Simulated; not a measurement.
**ScF3 under changes of volume**

One of the cells (16.150 Å³/atom); the others are scaled copies at fixed shape and fractional positions:

```
Sc F
1.0
     4.01245    0.00000    0.00000
     0.00000    4.01245    0.00000
     0.00000    0.00000    4.01245
Sc F
1 3
Cartesian
  0.0000 0.0000 0.0000
  0.0000 0.0000 2.0062
  0.0000 2.0062 0.0000
  2.0062 0.0000 0.0000
```

- Program: an electronic-structure code
- Functional: PBE
- Potentials or basis: built-in PAW
- Cutoff: 420 eV (not typed: the program's choice for these potentials)
- k mesh: 7 × 7 × 7
- Occupations: fermi-dirac, width 0.05 eV
- Spin: no spin polarisation

```tsv
volume (Å³/atom)	energy over the lowest point (meV/atom)	pressure (GPa)	gap on the mesh (eV)
15.181	50.41	11.1	6.70
15.504	30.77	8.3	6.59
15.827	?	?	?
16.150	6.89	3.7	6.37
16.473	1.54	1.7	6.27
16.796	0.00	-0.1	6.16
17.119	2.04	-1.8	6.06
```

Question: What does the run at 15.827 Å³/atom give?

Answer: Energy over the lowest point 16.50 meV/atom; pressure 5.9 GPa; gap on the mesh 6.48 eV.

Worked out: A Birch-Murnaghan fit of order 3 (a polynomial in V^(-2/3)) to the other rows has its minimum at 16.77 Å³/atom with B0 = V·E''(V) = 90 GPa and B' = 4.4. It gives 16.46 meV/atom at 15.827 Å³/atom, against the run's 16.50, and -dE/dV = 5.9 GPa, against 5.9. A straight line through the other rows of the gap, of slope -5.33 eV per unit of ln V, gives 6.48 eV, against the run's 6.48.

Energies are extrapolated to zero smearing.

Caveats: odd divisions of the mesh miss points on the zone boundary, where band edges often lie, so the gap on the mesh can be too wide.

A mesh can miss the band edges.

Timing: 7 timed runs behind this (PBE single point; inputs of 4 atoms) needed 1.2 to 2.8 s of wall time each (median 2.2 s), on one thread of Intel Xeon at 2.3 GHz. Launch command: `dft run input.yaml --threads 1 --pin off --max-ram 3584MiB --backend cpu --events-out ev --progress --plain --runs-dir out`. The hosts were shared with other jobs. The program was a development build.
